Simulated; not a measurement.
Runs of the program on CuO (Tenorite). The structure is monoclinic, space group C2/c (No. 15). Conventional cell: a = 4.684 Å, b = 3.423 Å, c = 5.129 Å, α = 90.00°, β = 99.54°, γ = 90.00°. Around Cu (site symmetry -1) lie 4 O at 1.95 to 1.96 Å. O (site symmetry 2) is surrounded by 4 Cu at 1.95 to 1.96 Å.

```tsv
task	level	U	cell	cutoff (eV)	smearing	gap on the mesh (eV)	pressure (GPa)	largest force (eV/Å)
density of states	PBEsol	-	as given	406	fermi-dirac 0.05 eV	none	-2.7	(b)
relaxation of cell and atoms	LDA	-	relaxed	-	fermi-dirac 0.05 eV	none	0.0	-
density of states	PBEsol+U	Cu d U = 2 eV	as given	406	fermi-dirac 0.05 eV	none	-1.9	0.31
single point	PBE	-	as given	406	gaussian 0.016 eV	none	(c)	0.26
density of states	PBEsol+U	Cu d U = 6 eV	as given	406	fermi-dirac 0.05 eV	none	0.4	(a)
```

Alike in all rows: potentials or basis all-electron LAPW, scalar-relativistic; no spin polarisation; k mesh 10 × 10 × 5; basis error allowed 0.002 eV/atom.

**Question.** Fill in the values left out.

**Answer.** (a) 0.21; (b) 0.36; (c) 5.7.

Caveats: the run has no spin polarisation; semilocal functionals often make such compounds metallic where correlation or magnetic order opens a gap, which also shifts bond lengths (some runs); the density of states is complete only up to the lowest level of the last band computed (some runs); U is the effective U less J, on atomic orbitals that reach past the spheres (some runs); U without spin polarisation on a metal has little footing (some runs).

A gap of «none» marks a metal or a gap under the smearing width.

Run times: 5 timed runs behind this (inputs of 4 atoms) took 24 s to 5.1 min of wall time each (median 28 s), on 2 threads of Intel Xeon 6975P-C (Granite Rapids) or Intel Xeon at 2.7 GHz. Of these: PBE single point, 43 s; LDA cell relaxation, 5.1 min. The times give a sense of scale, and aren't a controlled comparison. The hosts were shared with other jobs. The program was a development build.
